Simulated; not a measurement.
## Convergence of NbAs$_{2}$ with the smearing width on a coarse mesh

These are results of an electronic-structure code, DFT r2SCAN, scalar-relativistic, plane waves, PAW, not measurements.

```xyz
6
Lattice="4.6840 -1.6980 0.0000 4.6840 1.6980 0.0000 -3.8309 0.0000 6.7933" Properties=species:S:1:pos:R:3 pbc="T T T"
Nb    0.7217    0.0000    1.3349
Nb    4.8153    0.0000    5.4584
As    3.3872    0.0000    0.7364
As    2.1499    0.0000    6.0569
As    6.2483    0.0000    3.2064
As   -0.7112    0.0000    3.5868
```

The plane-wave cutoff is 500 eV and the Γ-centred k-mesh is 6×6×3. The spin treatment is unpolarised.

The atoms are held and the smearing width on a coarse mesh is swept. Energies are extrapolated to zero smearing and count from the reference run, 12×12×6 Γ-centred mesh, Gaussian smearing 0.1 eV. The cell isn't necessarily relaxed at this level. Pressure is positive in compression.

```csv
"rule, width (eV)",ΔE (meV/atom),"ΔF, free energy (meV/atom)",P (GPa),largest change of a force component (eV/Å)
Gaussian 0.01,-0.70,-0.54,1.24,0.011
Gaussian 0.05,-0.79,-0.73,1.24,0.020
Gaussian 0.1,-0.89,-0.98,1.24,0.020
Gaussian 0.2,-0.99,-1.65,1.24,0.020
Gaussian 0.4,0.00,-4.57,1.28,0.031
```

Cost: 5 runs of about 3.5 core-minutes in all, on Intel Xeon Processor @ 2.50GHz (Skylake/Cascade Lake) (shared hosts).